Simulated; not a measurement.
BaO:

```
CELL_PARAMETERS angstrom
0.00000 2.75000 2.75000
2.75000 0.00000 2.75000
2.75000 2.75000 0.00000
ATOMIC_POSITIONS crystal
Ba 0.00000 0.00000 0.00000
O 0.50000 0.50000 0.50000
```

Base run:

- Program: an electronic-structure code
- Functional: revPBE
- Potentials or basis: built-in PAW
- Cutoff: 420 eV (not typed: the program's choice for these potentials)
- k mesh: 8 × 8 × 8
- Occupations: fermi-dirac, width 0.05 eV
- Spin: no spin polarisation

Its results: band gap on the k mesh 2.06 eV, direct; pressure 4.9 GPa.

Task: The run is repeated on the same cell with these changes: functional from revPBE to PBE. What comes out?

Result: Band gap on the k mesh 1.97 eV, direct; pressure 3.0 GPa.

PBE binds more tightly than revPBE, so the same cell stands under less pressure.

Caveats: spin-orbit coupling is left out, which moves the levels of the heavy elements; the PAW data sets come from PBE, with cores solved anew for the run's functional, which leaves a small shift of forces and pressure (some runs).

Wall-clock times with 2 atoms in the input: revPBE band structure, 0.63 s on 2 threads of AMD EPYC 9R45 (Zen 5); PBE band structure, 1.5 s on 2 threads of Arm Neoverse V2. Each time covers all that its run computed. The hosts were shared, and the program was a development build.
